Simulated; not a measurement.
**How far is PAW off for YPt₃?**

```xyz
4
Lattice="4.0761 0.0000 0.0000 0.0000 4.0761 0.0000 0.0000 0.0000 4.0761" Properties=species:S:1:pos:R:3 pbc="T T T"
Y     0.0000    0.0000    0.0000
Pt    0.0000    2.0381    2.0381
Pt    2.0381    0.0000    2.0381
Pt    2.0381    2.0381    0.0000
```

Atom numbers follow the list: Y1, Pt2, Pt3, Pt4.

The cell is COD entry 1538851, as deposited and not checked against the literature; nothing was relaxed.

Spin polarisation is left out, and whether a magnetic state lies lower isn't shown here.

Spin–orbit coupling is left out, though it moves levels of the heavy atoms by tenths of an eV or more.

All numbers are computed: DFT, PBEsol, PAW with the program's default frozen-core files, scalar-relativistic; DFT, PBEsol, all-electron LAPW, scalar-relativistic.

For PAW: a Γ-centred 8×8×8 k mesh, Fermi–Dirac smearing of 0.08 eV, cutoff 420 eV, no spin polarisation; the PAW files were made with PBE, and the program remakes their frozen cores for this functional. LAPW targets a basis error of 0.5 meV/atom. The runs share mesh, smearing and spin set-up. Plane-wave (PAW) pressures include the program's estimate of the Pulay term.

Stress and pressure are positive in compression.

Levels count from the Fermi level.

PAW results:

```tsv
quantity	PAW
pressure (GPa)	-1.70
highest filled level at M (eV)	-1.077
lowest empty level at M (eV)	1.798
highest filled level at Γ (eV)	-0.101
lowest empty level at Γ (eV)	0.365
highest filled level at R (eV)	-0.037
lowest empty level at R (eV)	1.295
```

(1) What does LAPW (all electrons) give for the same quantities?

Results:

(1) 
| quantity | LAPW |
| --- | --- |
| pressure (GPa) | -1.71 |
| highest filled level at M (eV) | -1.079 |
| lowest empty level at M (eV) | 1.798 |
| highest filled level at Γ (eV) | -0.100 |
| lowest empty level at Γ (eV) | 0.366 |
| highest filled level at R (eV) | -0.036 |
| lowest empty level at R (eV) | 1.293 |

Of two timed runs behind this (inputs of 4 atoms), the shorter needed 30 s of wall time and the longer 3.3 min, on one thread of Arm Neoverse V1. Launch command: `dft run input.yaml --threads 1 --pin off --max-ram 4096MiB --backend cpu --events-out ev --progress --plain --runs-dir out`. The hosts were shared, and the program was a development build.
